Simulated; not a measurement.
## Ba2TiO4 under changes of volume

One of the cells (19.907 Å³/atom); the others are scaled copies at fixed shape and fractional positions:

```
Ba Ti O
1.0
     3.98205    0.00000    0.00000
     0.00000    3.98205    0.00000
     0.00000    0.00000    8.78815
Ba Ti O
2 1 4
Direct
  0.00000 0.00000 0.27443
  0.00000 0.00000 0.72557
  0.50000 0.50000 0.50000
  0.50000 0.00000 0.50000
  0.50000 0.50000 0.27338
  0.50000 0.50000 0.72662
  0.00000 0.50000 0.50000
```

The cell comes from a database or a generator and needn't be the stable form of this composition.

| Property | Result |
| --- | --- |
| Program | unnamed code |
| Functional | PBE |
| Potentials or basis | built-in PAW |
| Cutoff | 420 eV (not typed: the program's choice for these potentials) |
| k mesh | 7 × 7 × 3 |
| Occupations | fermi-dirac, width 0.05 eV |
| Spin | no spin polarisation |

| volume (Å³/atom) | energy over the lowest point (meV/atom) | pressure (GPa) | gap on the mesh (eV) | largest force (eV/Å) |
| --- | --- | --- | --- | --- |
| 18.713 | ? | ? | ? | ? |
| 19.111 | 4.12 | 2.7 | 1.99 | 0.263 |
| 19.509 | 0.00 | 0.6 | 1.96 | 0.064 |
| 19.907 | 0.91 | -1.3 | 1.94 | 0.223 |
| 20.306 | 6.26 | -3.0 | 1.91 | 0.379 |
| 20.704 | 15.66 | -4.5 | 1.88 | 0.522 |
| 21.102 | 28.62 | -5.9 | 1.85 | 0.655 |

Task: What does the run at 18.713 Å³/atom give?

Result: Energy over the lowest point 13.81 meV/atom; pressure 5.1 GPa; gap on the mesh 2.02 eV; largest force 0.479 eV/Å.

Worked out: A Birch-Murnaghan fit of order 3 (a polynomial in V^(-2/3)) to the other rows has its minimum at 19.63 Å³/atom with B0 = V·E''(V) = 96 GPa and B' = 4.4 at fixed shape and positions, which overstates the stiffness. It gives 13.81 meV/atom at 18.713 Å³/atom, against the run's 13.81, and -dE/dV = 5.1 GPa, against 5.1. A straight line through the other rows of the gap, of slope -1.4 eV per unit of ln V, extrapolates to 2.02 eV, against the run's 2.02.

Energies are extrapolated to zero smearing.

Caveats: odd divisions of the mesh miss points on the zone boundary, where band edges often lie, so the gap on the mesh can be too wide; spin-orbit coupling is left out, which moves the levels of the heavy elements.

A mesh can miss the band edges.

Timing: 7 timed runs behind this (PBE single point; inputs of 7 atoms) took 1.1 to 1.2 s of wall time each (median 1.1 s), on 4 threads of Intel Xeon Platinum 8488C (Sapphire Rapids). Launch command: `dft run input.yaml --threads 4 --pin off --max-ram 10240MiB --backend cpu --events-out ev --progress --plain --runs-dir out`. The hosts were shared with other jobs. The program was a development build.
